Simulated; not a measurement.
LiAl2H6BrO6: ¹⁷O NMR of the central transition

Cell: a computed structure from the Materials Project (it need not be an observed phase), its atoms then relaxed with PBE in this cell.

```cif
data_LiAl2H6BrO6
_symmetry_space_group_name_H-M 'P6_3/mcm'
_symmetry_Int_Tables_number 193
_cell_length_a 5.2035
_cell_length_b 5.2035
_cell_length_c 14.5320
_cell_angle_alpha 90.000
_cell_angle_beta 90.000
_cell_angle_gamma 120.000
loop_
_atom_site_label
_atom_site_type_symbol
_atom_site_symmetry_multiplicity
_atom_site_Wyckoff_symbol
_atom_site_fract_x
_atom_site_fract_y
_atom_site_fract_z
Li Li 2 b 0.0000 0.0000 0.5000
Al Al 4 d 0.3333 0.6667 0.5000
H H 12 k 0.0000 0.6833 0.8687
Br Br 2 a 0.0000 0.0000 0.2500
O O 12 k 0.0000 0.6306 0.9332
```

One atom of each set is listed.

Computed with an electronic-structure code: DFT, PBE, plane waves and PAW, scalar-relativistic, 420 eV cutoff, Γ-centred 5×5×2 k-points, Fermi–Dirac smearing 0.02 eV.

¹⁷O has I = 5/2 and Q = -25.58 mb (Pyykkö 2018); at 18.8 T its Larmor frequency is ν₀ = 108.6 MHz. Only the quadrupole interaction is simulated: positions count from each site's isotropic chemical shift, and J coupling is left out, as are shift anisotropy and dipolar coupling, which fast spinning averages.

Simulated pattern of one O site (fast magic-angle spinning, Gaussian broadening 0.4 kHz):

offset (kHz), height and a bar:
```
   -7.691          0 
   -7.435          2 #
   -7.179          7 ##
   -6.923          9 ###
   -6.667          9 ###
   -6.411         10 ###
   -6.156         13 ####
   -5.900         21 ######
   -5.644         28 #########
   -5.388         31 #########
   -5.132         33 ##########
   -4.876         36 ###########
   -4.620         41 ############
   -4.364         50 ###############
   -4.108         80 ########################
   -3.852        100 ##############################
   -3.596         86 ##########################
   -3.340         76 #######################
   -3.084         75 #######################
   -2.828         80 ########################
   -2.572         92 ############################
   -2.316         92 ############################
   -2.060         75 #######################
   -1.804         63 ###################
   -1.548         57 #################
   -1.292         52 ################
   -1.036         48 ##############
   -0.780         45 #############
   -0.524         41 ############
   -0.268         27 ########
   -0.012          7 ##
    0.244          0
```

Question: Which |C_Q| and η does the pattern imply?

Answer: The pattern spans 7.13 kHz before broadening and its centre of gravity is at -3.07 kHz, which fixes P_Q; the places of the horns and steps fix η. That gives P_Q = 7.46 MHz, |C_Q| = 7.09 MHz and η = 0.56. The sign of C_Q can't be read from the pattern.

At O V_zz points along its shortest bond, to H (within 2°).

Time and hardware: the run behind this (32 atoms in its input) took 40 s of wall time on one thread of Intel Xeon 6975P-C (Granite Rapids), with a peak memory of 0.79 GiB. Launch command: `dft run input.yaml --threads 1 --pin off --max-ram 2560MiB --backend cpu --events-out ev --progress --plain --runs-dir out`. The host was shared, so the time is rough. The program was a development build.
